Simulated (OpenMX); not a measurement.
BaO2:

```xyz
3
Lattice="-1.9008 1.9008 3.3893 1.9008 -1.9008 3.3893 1.9008 1.9008 -3.3893" Properties=species:S:1:pos:R:3 pbc="T T T"
Ba    0.0000    0.0000    0.0000
O     0.0000    0.0000    4.1302
O     0.0000    0.0000    2.6484
```

Base run:

```yaml
Program: OpenMX 3.8.5
Functional: PBE
Potentials_or_basis: OpenMX 2013 PBE set, Ba10.0-s3p2d2, O6.0-s2p2d1, grid cutoff 400 Ry
k_mesh: 7 × 7 × 7
Occupations: fermi-dirac, width 0.05 eV
Spin: no spin polarisation
```

Its results: band gap on the k mesh 1.68 eV, indirect (least direct gap 1.80 eV); pressure 6.1 GPa; largest force 1.609 eV/Å.

Question: The run is repeated on the same cell with these changes: dispersion from none to D3(BJ). What comes out?

Answer: Band gap on the k mesh 1.68 eV, indirect (least direct gap 1.80 eV); pressure 4.3 GPa; largest force 1.614 eV/Å.

Dispersion adds attraction, which lowers the pressure at fixed volume and, as a term added to the energy, leaves the levels alone.

Caveats: spin-orbit coupling is left out, which moves the levels of the heavy elements; an odd mesh through Γ misses points on the zone boundary, where band edges often lie; the basis of atomic orbitals isn't converged, which shifts pressures, moduli and gaps; forces of over 1 eV/Å show positions far from the minimum, so gaps and moduli don't describe the material at rest.

Wall-clock times with 3 atoms in the input: PBE+D3(BJ) single point, 2.2 min; PBE single point, 2.2 min. They ran on one thread of Arm Neoverse V2. This isn't a like-for-like benchmark. The hosts were shared with other jobs, which can slow a run.
